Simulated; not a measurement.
A plane-wave DFT run (scalar-relativistic PAW potentials unless the input names others): input and command.

```yaml
crystal:
  lattice:
    - [-2.618, 2.57873, 2.618]
    - [2.618, -2.57873, 2.618]
    - [2.618, 2.57873, -2.618]
  atoms:
    - { symbol: K, position: [0.0, 0.0, 0.0] }
basis:
  ecutwfc: 420
kpoints:
  mp_grid: { grid: [14, 14, 14] }
hamiltonian:
  xc: pbe
  pseudopotentials: { kind: nc }
scf:
  occupations: { method: gaussian, width: 0.15 }
  max_iter: 60
output:
  forces: true
  eigenvalues: true
  stress: true
magnetization:
  spin_polarized: true
  spin_orbit: true
```

```bash
dft run input.yaml --threads 1 --pin off --max-ram 1228MiB --backend cpu --events-out ev --progress --plain --runs-dir out
```

Q: What will the program do with this input?

A: The program refuses it, because of spin-orbit coupling on scalar files and without noncollinear: true (magnetization: not typed → {"spin_polarized": true, "spin_orbit": true}; hamiltonian.pseudopotentials: not typed → {"kind": "nc"}). Without those keys it is accepted.

Abridged log:
```
Error: 2 input errors — fix all and re-run
  1. inconsistent input (magnetization.spin_orbit, magnetization.noncollinear): true requires noncollinear: true — spin–orbit coupling acts on 2-spinor wavefunctions; set both flags
  2. inconsistent input (magnetization.spin_orbit, hamiltonian.pseudopotentials.kind): true requires a fully-relativistic hamiltonian.pseudopotentials.kind (nc_fr or paw_fr), or kind: all_electron without datasets and paw, which then solves Dirac's equation on LAPW. paw_fr resolves this project's PAW files (source: dft) by j as it reads them
```